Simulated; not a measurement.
Input, command and steps of a relaxation.

```yaml
crystal:
  lattice:
    - [2.9225578915, 0.0, 0.0]
    - [-1.4612789458, 2.5310093781, 0.0]
    - [0.0, 0.0, 7.76139633]
  atoms:
    - { symbol: W, position: [0.33333333, 0.66666667, 0.75] }
    - { symbol: W, position: [0.66666667, 0.33333333, 0.25] }
    - { symbol: "N", position: [0.0, 0.0, 0.9095909] }
    - { symbol: "N", position: [0.0, 0.0, 0.0904091] }
    - { symbol: "N", position: [0.0, 0.0, 0.4095909] }
    - { symbol: "N", position: [0.0, 0.0, 0.5904091] }
basis:
  ecutwfc: 420
kpoints:
  mp_grid: { grid: [12, 12, 4] }
hamiltonian:
  xc: pbe
scf:
  occupations: { method: gaussian, width: 0.02 }
output:
  forces: true
  stress: true
  eigenvalues: true
relax:
  adjacent_minimum: "off"
  f_tol: 0.01
  max_steps: 40
```

```bash
dft run input.yaml --threads 1 --pin off --max-ram 2560MiB --backend cpu --events-out ev --progress --plain --runs-dir out
```

The calculation used DFT PBE, scalar-relativistic, plane waves, PAW.

Of 3 frames 3 are shown, positions in Å and forces in eV/Å; the SCF threshold varies from step to step.

```xyz
6
Lattice="2.9226 0.0000 0.0000 -1.4613 2.5310 0.0000 0.0000 0.0000 7.7614" Properties=species:S:1:pos:R:3:forces:R:3 pbc="T T T" step=1 free_energy_over_end_meV_per_atom=0.01
W     0.0000    1.6873    5.8210    0.0000    0.0000    0.0000
W     1.4613    0.8437    1.9403    0.0000    0.0000    0.0000
N     0.0000    0.0000    7.0597    0.0000    0.0000    0.0530
N     0.0000    0.0000    0.7017    0.0000    0.0000   -0.0530
N     0.0000    0.0000    3.1790    0.0000    0.0000    0.0530
N     0.0000    0.0000    4.5824    0.0000    0.0000   -0.0530
6
Lattice="2.9226 0.0000 0.0000 -1.4613 2.5310 0.0000 0.0000 0.0000 7.7614" Properties=species:S:1:pos:R:3:forces:R:3 pbc="T T T" step=2 free_energy_over_end_meV_per_atom=0.00
W     0.0000    1.6873    5.8210    0.0000    0.0000    0.0000
W     1.4613    0.8437    1.9403    0.0000    0.0000    0.0000
N     0.0000    0.0000    7.0601    0.0000    0.0000    0.0295
N     0.0000    0.0000    0.7013    0.0000    0.0000   -0.0295
N     0.0000    0.0000    3.1794    0.0000    0.0000    0.0295
N     0.0000    0.0000    4.5820    0.0000    0.0000   -0.0295
6
Lattice="2.9226 0.0000 0.0000 -1.4613 2.5310 0.0000 0.0000 0.0000 7.7614" Properties=species:S:1:pos:R:3:forces:R:3 pbc="T T T" step=3 free_energy_over_end_meV_per_atom=0.00
W     0.0000    1.6873    5.8210    0.0000    0.0000    0.0000
W     1.4613    0.8437    1.9403    0.0000    0.0000    0.0000
N     0.0000    0.0000    7.0605    0.0000    0.0000    0.0000
N     0.0000    0.0000    0.7009    0.0000    0.0000    0.0000
N     0.0000    0.0000    3.1798    0.0000    0.0000    0.0000
N     0.0000    0.0000    4.5816    0.0000    0.0000    0.0000
```

It took 20 s on 1 thread of Intel(R) Xeon(R) Platinum 8259CL CPU @ 2.50GHz (Skylake/Cascade Lake) (shared host), peak memory 0.44 GiB.

Spin–orbit coupling is left out, which can shift energies with elements as heavy as these.